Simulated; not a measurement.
# Ga2AsP: straining the crystal, a stretch of c alone

One table from this session's results is given with a row withheld; the runs are named, their logs left out.

Method: DFT r2SCAN, scalar-relativistic, plane waves, PAW.

2 further runs of the same task are left out: 2 set aside as unsound or not needed.

## The structure to begin with

The structure is trigonal, space group R3m (No. 160). The conventional cell has a = 3.930 Å, b = 3.930 Å, c = 19.262 Å, α = 90.00°, β = 90.00°, γ = 120.00°. Around Ga (site symmetry 3m) lie 3 P at 2.39 Å and 1 As at 2.45 Å. Around Ga (site symmetry 3m) lie 1 P at 2.36 Å and 3 As at 2.42 Å. P (site symmetry 3m) has 4 Ga at 2.36 to 2.39 Å in its first shell of neighbours. As (site symmetry 3m) has 4 Ga at 2.42 to 2.45 Å in its first shell of neighbours.

Coordinates:

```
Ga P As
1.0
     3.92966    0.00000    0.00000
    -1.96483    3.40318    0.00000
     0.00000    0.00000   19.26150
Ga P As
6 3 3
Direct
  0.00000 0.00000 0.00239
  0.33333 0.66667 0.16419
  0.66667 0.33333 0.33572
  0.00000 0.00000 0.49752
  0.33333 0.66667 0.66905
  0.66667 0.33333 0.83086
  0.33333 0.66667 0.04162
  0.00000 0.00000 0.37495
  0.66667 0.33333 0.70828
  0.66667 0.33333 0.20847
  0.33333 0.66667 0.54181
  0.00000 0.00000 0.87514
```

It goes back to an entry of the Materials Project, which need not be the stable form.

Set-up of the first run:

Input file input.yaml:

```yaml
crystal:
  lattice:
    - [3.929657803, 0.0, 0.0]
    - [-1.9648289015, 3.4031834855, 0.0]
    - [0.0, 0.0, 19.2615047329]
  atoms:
    - { symbol: Ga, position: [0.0, 0.0, 0.0023873362] }
    - { symbol: Ga, position: [0.3333333333, 0.6666666667, 0.1641895785] }
    - { symbol: Ga, position: [0.6666666667, 0.3333333333, 0.3357206695] }
    - { symbol: Ga, position: [0.0, 0.0, 0.4975229119] }
    - { symbol: Ga, position: [0.3333333333, 0.6666666667, 0.6690540028] }
    - { symbol: Ga, position: [0.6666666667, 0.3333333333, 0.8308562452] }
    - { symbol: P, position: [0.3333333333, 0.6666666667, 0.0416162517] }
    - { symbol: P, position: [0.0, 0.0, 0.374949585] }
    - { symbol: P, position: [0.6666666667, 0.3333333333, 0.7082829183] }
    - { symbol: As, position: [0.6666666667, 0.3333333333, 0.2084735103] }
    - { symbol: As, position: [0.3333333333, 0.6666666667, 0.5418068436] }
    - { symbol: As, position: [0.0, 0.0, 0.875140177] }
basis:
  ecutwfc: 500
kpoints:
  mp_grid: { grid: [12, 12, 2] }
hamiltonian:
  xc: r2scan
scf:
  occupations: { method: gaussian, width: 0.02 }
output:
  forces: true
  stress: true
  eigenvalues: true
```

Started as:

```bash
dft run input.yaml --threads 1 --pin off --max-ram 2560MiB --backend cpu --events-out ev --progress --plain --runs-dir out
```

Among the steps run: The unstrained reference; The gap over the whole zone; At -1.5 %; Seeking the band edges at -1.5 %; The cell strained by +1.5 %; Band edges over the zone at +1.5 %; At -3.0 %; Seeking the band edges at -3.0 %; Strain +3.0 %; Seeking the band edges at +3.0 %.

One table of the session follows, with a row left open; its other results are not shown here.

Lengths are those of the vectors of the cell that was run; stresses in GPa:

| strain (%) | ΔE (meV/atom) | c (Å) | gap (eV) |
| --- | --- | --- | --- |
| -3.0 | 10.6 | 18.684 | 1.27 |
| -1.5 | 2.6 | 18.973 | 1.45 |
| +0.0 | 0.0 | 19.262 | 1.46 |
| +1.5 | ? | ? | ? |
| +3.0 | 9.7 | 19.839 | 1.17 |

Q: Estimate the row for strain (%) = +1.5 from the others.

Worked estimate for «ΔE (meV/atom)». A straight line through the neighbours (0.0, 0.0) and (3.0, 9.7) gives 0.0 + (9.7 − 0.0) × (1.5 − 0.0) / (3.0 − 0.0) = 4.8; a parabola fitted to 3 rows on both sides gives 2.4.

As computed: ΔE (meV/atom): 2.5; c (Å): 19.550; gap (eV): 1.35. In «ΔE (meV/atom)» the line misses by +2.3 and the parabola by -0.1.

ΔE is over the unstrained cell. Stress in GPa, positive in compression, on the Cartesian axes of the input. Gaps are Kohn-Sham gaps over the whole zone.

Limits of these values: The gap runs from 1.27 eV at -3.0 % through 1.46 to 1.17 eV at +3.0 %. Warnings in the runs' records: stress scf threshold loose.

Run times: 10 of the runs behind this (inputs of 4 to 12 atoms) took 2 to 3.3 min of wall time each (median 2.6 min), on one thread of various AMD EPYC, Arm Neoverse and Intel Xeon processors. Among them: r2SCAN cell relaxation (4 atoms), 2.6 min; r2SCAN single point (12 atoms), 2.7 min; r2SCAN relaxation (4 runs, 12 atoms), 2.6 to 3.3 min each. The times give a sense of scale, and aren't a controlled comparison. The hosts were shared with other jobs. The program was a development build.
